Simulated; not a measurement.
Crystal: KAu5.

```xyz
6
Lattice="5.6630 0.0000 0.0000 -2.8315 4.9043 0.0000 0.0000 0.0000 4.4830" Properties=species:S:1:pos:R:3 pbc="T T T"
Au    2.8315    1.6348    0.0000
Au    0.0000    3.2695    0.0000
Au   -1.4158    2.4522    2.2415
Au    1.4158    2.4522    2.2415
Au    2.8315    0.0000    2.2415
K     0.0000    0.0000    0.0000
```

```yaml
Program: an electronic-structure code
Task: single point
Functional: PBE
Potentials_or_basis: built-in PAW
Cutoff: "420 eV (not typed: the program's choice for these potentials)"
k_mesh: 6 × 6 × 6
Occupations: fermi-dirac, width 0.05 eV
Spin: no spin polarisation
```

On this cell: pressure 6.0 GPa; largest force under 0.003 eV/Å; band gap on the k mesh none (metal or under the smearing width).

The same run follows on a disturbed copy (atoms moved at random, drawn with an rms of 0.05 Å):

```xyz
6
Lattice="5.6630 0.0000 0.0000 -2.8315 4.9043 0.0000 0.0000 0.0000 4.4830" Properties=species:S:1:pos:R:3 pbc="T T T"
Au    2.8316    1.6368   -0.0661
Au    0.0271    3.3071    0.0254
Au   -1.4063    2.4315    2.2353
Au    1.3800    2.4092    2.2879
Au    2.8483    0.0207    2.2518
K    -0.0014   -0.0431    0.0123
```

Q: What does the disturbed cell give?

A: The energy (extrapolated to zero smearing) moves by +12.3 meV/atom; pressure 6.3 GPa; largest force 1.165 eV/Å; band gap on the k mesh none (metal or under the smearing width).

Forces on the atoms (eV/Å):
```
Au   0.025 -0.027  1.164
Au  -0.136 -0.151 -0.044
Au   0.020  0.208 -0.206
Au   0.109  0.182 -0.592
Au  -0.068 -0.368 -0.340
K    0.050  0.155  0.019
```

Stress tensor (GPa, compression positive):
```
 5.67 -0.09  0.03
-0.09  5.71  0.13
 0.03  0.13  7.66
```

Cost: of two timed runs behind this (PBE single point; inputs of 6 atoms), the shorter took 5.7 s of wall time and the longer 37 s, on 2 threads of Arm Neoverse V1. Launch command: `dft run input.yaml --threads 2 --pin off --max-ram 5120MiB --backend cpu --events-out ev --progress --plain --runs-dir out`. The hosts were shared, so the times are rough. The program was a development build.
